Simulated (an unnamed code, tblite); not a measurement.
# SbAs with GFN1-xTB from a Python script

These are simulated results from tblite 0.8.0, not measurements. The cell began as a measured structure and was relaxed with r2SCAN in plane waves (unnamed code). All runs are without spin polarisation.

Space group R-3m (No. 166), trigonal; conventional cell a = 4.086 Å, c = 10.150 Å, 24.46 Å³ an atom. Sb has 6 As at 2.90 Å; As has 6 Sb at 2.90 Å.

tblite solves periodic systems at the zone centre alone, so the script builds a cluster of 3×3×1 conventional cells (54 atoms), which folds in a coarse mesh of k points.

Input script:

```python
import json
from ase import Atoms
from ase.build import make_supercell
from ase.units import Bohr, GPa, Hartree
from tblite.interface import Calculator

atoms = Atoms(['Sb', 'As'],
              cell=[[2.04309151, 1.17957943, 3.38331009], [-2.04309151, 1.17957943, 3.38331009], [0.0, -2.35915886, 3.38331009]],
              scaled_positions=[[0.5, 0.5, 0.5], [0.0, 0.0, 0.0]],
              pbc=True)
cluster = make_supercell(atoms, [[3, -3, 0], [0, 3, -3], [1, 1, 1]])
calc = Calculator('GFN1-xTB', cluster.numbers, cluster.positions / Bohr, lattice=cluster.cell[:] / Bohr, periodic=cluster.pbc)
calc.set('temperature', 0.02 / Hartree)
calc.set('max-iter', 150)
res = calc.singlepoint()
levels = res.get('orbital-energies') * Hartree
nv = round(res.get('orbital-occupations').sum() / 2)
cells = len(cluster) // len(atoms)
out = {'energy_per_cell': res.get('energy') * Hartree / cells, 'homo': levels[nv - 1], 'lumo': levels[nv],
       'stress': (-res.get('virial') * Hartree / cluster.get_volume() / GPa).tolist(), 'charges': res.get('charges')[:len(atoms)].tolist(), 'electrons': 2 * nv / cells}
json.dump(out, open('results.json', 'w'))
for key, value in out.items():
    print(key, value)
```

Command: `python run.py`.

What it printed:

```
------------------------------------------------------------
  cycle        total energy    energy error   density error
------------------------------------------------------------
      1     -131.8019147788  -1.3124420E+02   3.7694930E-01
      2     -76.97090187630   5.4831013E+01   9.8919371E-01
      3     -132.8519875892  -5.5881086E+01   2.6406112E-01
      4     -134.5925664070  -1.7405788E+00   1.7809091E-02
      5     -134.5941139431  -1.5475361E-03   1.4355573E-02
      6     -134.5991824118  -5.0684687E-03   1.5393609E-03
      7     -134.5994824674  -3.0005560E-04   1.9704670E-04
      8     -134.5994834337  -9.6631626E-07   2.1142453E-04
      9     -134.5994855254  -2.0916991E-06   3.2186967E-05
     10     -134.5994855592  -3.3793640E-08   2.4168385E-05
     11     -134.5994855462   1.3012880E-08   2.6799276E-05
     12     -134.5994855915  -4.5295309E-08   1.7384428E-05
------------------------------------------------------------

energy_per_cell -135.65328004116978
homo -6.702782452829322
lumo -6.336628430104421
stress [[-9.575120493619188, 4.522415350981568e-09, -2.4095643319181436e-10], [4.522415350654111e-09, -9.575120026638567, 1.2442190749417615e-07], [-2.4095610372361754e-10, 1.2442190744451898e-07, -15.756902928015236]]
charges [0.04975891678865463, -0.049760300348393474]
electrons 10.0
```

The cycle table is in hartree for the whole cluster, and the lines after it are in eV (the energy for one cell). The printed stress is in GPa and positive in compression, and the pressure is its mean diagonal.

GFN1-xTB gives a gap of 0.37 eV. On the same cell, plane-wave PBE (unnamed code, 8×8×8 k points and the special points) gives no gap (an overlap of 0.52 eV at the points read) and r2SCAN no gap (an overlap of 0.48 eV at the points read); on shared hosts these took about 7.4 and 20 core-seconds on the 2-atom cell. Spin-orbit coupling, left out in all these runs, can cut or reorder the gap by tenths of an eV, up to about 1 eV with Pb or Bi. It shows a gap where PBE has none, though the cluster may miss the k points where PBE's bands overlap. xTB was fitted to molecules, so gaps, charges and pressures of solids can be far off, and the gap also depends on the size of the cluster.

The same script was run on cells scaled at fixed shape and fractional coordinates:

| volume (Å³/atom) | energy (meV/atom) | pressure (GPa, positive in compression) | gap (eV) |
| --- | --- | --- | --- |
| 21.53 | -145.7 | -4.16 | 0.00 |
| 22.99 | -86.5 | -7.30 | 0.09 |
| 24.46 | 0.0 | -11.64 | 0.37 |
| 25.93 | 122.8 | -15.00 | 0.57 |
| 27.40 | 272.0 | -17.41 | 0.71 |

The minimum lies beyond the smallest of these volumes.

xTB was fitted mostly to molecules, and a small cluster samples few k points, so gaps, pressures and kinks along a curve can be far from a solid's.

No spin-orbit coupling is included; it can move band edges with weight on the heavy atoms by tenths of an eV.
